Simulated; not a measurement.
**Two states of MnPtF$_{6}$**

```yaml
crystal:
  lattice:
    - [2.56184, 1.47908, 4.77472]
    - [-2.56184, 1.47908, 4.77472]
    - [0.00000, -2.95816, 4.77473]
  atoms:
    - { symbol: F, position: [0.23900, 0.64900, 0.87200] }
    - { symbol: F, position: [0.87200, 0.23900, 0.64900] }
    - { symbol: F, position: [0.64900, 0.87200, 0.23900] }
    - { symbol: F, position: [0.76100, 0.35100, 0.12800] }
    - { symbol: F, position: [0.12800, 0.76100, 0.35100] }
    - { symbol: F, position: [0.35100, 0.12800, 0.76100] }
    - { symbol: Pt, position: [0.00000, 0.00000, 0.00000] }
    - { symbol: Mn, position: [0.50000, 0.50000, 0.50000] }
```

Method: r2SCAN; PAW, plane waves to 500 eV, 4×4×4 Γ-centred mesh, fermi-dirac occupations (width 0.1 eV), atoms fixed.

State A: Mn8 up (collinear spin). State B: no moments (no spin polarisation).

Q: Which state is lower, and how do they differ?

A: State A is lower by 500.6 meV an atom at zero smearing; in free energy at this smearing B lies +485.2 meV an atom from A.

```
state  free energy (meV/atom)  largest moment in a small sphere (μB)  net moment (μB/cell)  gap on mesh (eV)  pressure (GPa)  largest force (eV/Å)
    A                     0.0                                   4.12                  5.00              1.79             6.5                  1.08
    B                   485.2                                   0.00                  0.00             metal             0.5                  2.18
```

Origin: a database entry at a rescaled volume. Caveats: no spin-orbit coupling, which can shift this gap by tenths of an eV; odd electron count without spin polarisation, so a magnetic state may lie lower; forces this large suggest misplaced atoms in the database entry; the k mesh is coarse if the cell is a metal; atoms or cell far from equilibrium.

Cost: of two timed runs behind this (inputs of 8 atoms), the shorter needed 93 s of wall time and the longer 1.9 min, on one thread (processor not recorded). The program was a development build.
